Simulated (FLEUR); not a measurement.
Runs of FLEUR MaX-R8.1 (later development tree) on LiBr. Symmetry: Fm-3m, No. 225, cubic system. The conventional cell has a = 5.501 Å, b = 5.501 Å, c = 5.501 Å, α = 90.00°, β = 90.00°, γ = 90.00°. Around Br (site symmetry m-3m) lie 6 Li at 2.75 Å. Li (site symmetry m-3m) has 6 Br at 2.75 Å as nearest neighbours. 

```csv
task,level,spin,cell,k mesh,smearing,inpgen profile,gmax,muffin-tin radii,lmax,kmax,mesh quality,gap on the mesh (eV)
band structure,revPBE,off,volume scaled by 1.04,8 × 8 × 8,fermi-dirac 0.05 eV,fastHighL,11.8 1/bohr,"Br 2.66, Li 2.11 bohr","Br 11, Li 8",3.8 1/bohr,not flagged,(a)
relaxation of the atoms,LDA (Perdew-Zunger),off,"atoms relaxed from: atoms moved at random, drawn with an rms of 0.1 Å",4 × 4 × 4,fermi-dirac 0.1 eV,fastHighL,11.8 1/bohr,"Br 2.6, Li 1.99 bohr","Br 10, Li 8",3.8 1/bohr,coarse,4.63
band structure,LDA (Perdew-Zunger),"collinear, ferromagnetic start",as given,8 × 8 × 8,gaussian 0.1 eV,fastHighL,11.8 1/bohr,"Br 2.66, Li 2.09 bohr","Br 11, Li 8",3.8 1/bohr,not flagged,4.64
band structure,revPBE,off,as given,8 × 8 × 8,fermi-dirac 0.05 eV,moderate,22.5 1/bohr,"Br 2.66, Li 2.09 bohr","Br 10, Li 8",4.5 1/bohr,not flagged,5.12
```

Alike in all rows: potentials or basis all-electron, FLAPW.

Question: Fill in the values left out.

Answer: (a) 4.96.

Caveats: some runs use coarse meshes.

A k mesh can miss the band edges, and the runs leave out spin-orbit coupling on Br.

Cost: 4 timed runs behind this (inputs of 2 atoms) took 27 s to 7.4 min of wall time each, on one thread of Arm Neoverse V1. Launch command of the longest: `inpgen -f crystal.txt -profile fastHighL; fleur_MPI (run 6 times, once a step)`. The hosts were shared with other jobs, which can slow a run.
